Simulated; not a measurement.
The system is CSO.

```
S O C
1.0
     3.29399    1.90179    2.02352
    -3.29399    1.90179    2.02352
     0.00000   -3.80357    2.02352
S O C
1 1 1
Direct
  0.54100 0.54100 0.54100
  0.99149 0.99149 0.99149
  0.79770 0.79770 0.79770
```

The cell comes from a database or a generator and needn't be the stable form of this composition.

Base run:

* Program: an electronic-structure code
* Functional: r2SCAN0 form with a typed share of exact exchange
* Potentials or basis: built-in PAW
* Cutoff: 500 eV (not typed: the program's choice for these potentials)
* k mesh: 4 × 4 × 4
* Occupations: fermi-dirac, width 0.05 eV
* Spin: no spin polarisation

Its results: band gap on the k mesh 6.54 eV, indirect (least direct gap 6.69 eV); pressure -2.6 GPa; largest force 2.380 eV/Å.

Question: The run is repeated on the same cell with these changes: share of exact exchange from 0.15 to 0.1. What comes out?

Answer: Band gap on the k mesh 6.16 eV, indirect (least direct gap 6.30 eV); pressure -2.3 GPa; largest force 2.120 eV/Å.

Caveats: the PAW data sets come from PBE, with cores solved anew for the run's functional, which leaves a small shift of forces and pressure; forces of over 1 eV/Å show positions far from the minimum, so gaps and moduli don't describe the material at rest; the thresholds are loose for stress.

A k mesh can miss the band edges.

Run times: of two timed runs behind this (inputs of 3 atoms), the shorter needed 15 s of wall time and the longer 17 s, on 2 threads of Intel Xeon 6975P-C (Granite Rapids). Launch command: `dft run input.yaml --threads 2 --pin off --max-ram 5632MiB --backend cpu --events-out ev --progress --plain --runs-dir out`. The hosts were shared with other jobs. The program was a development build.
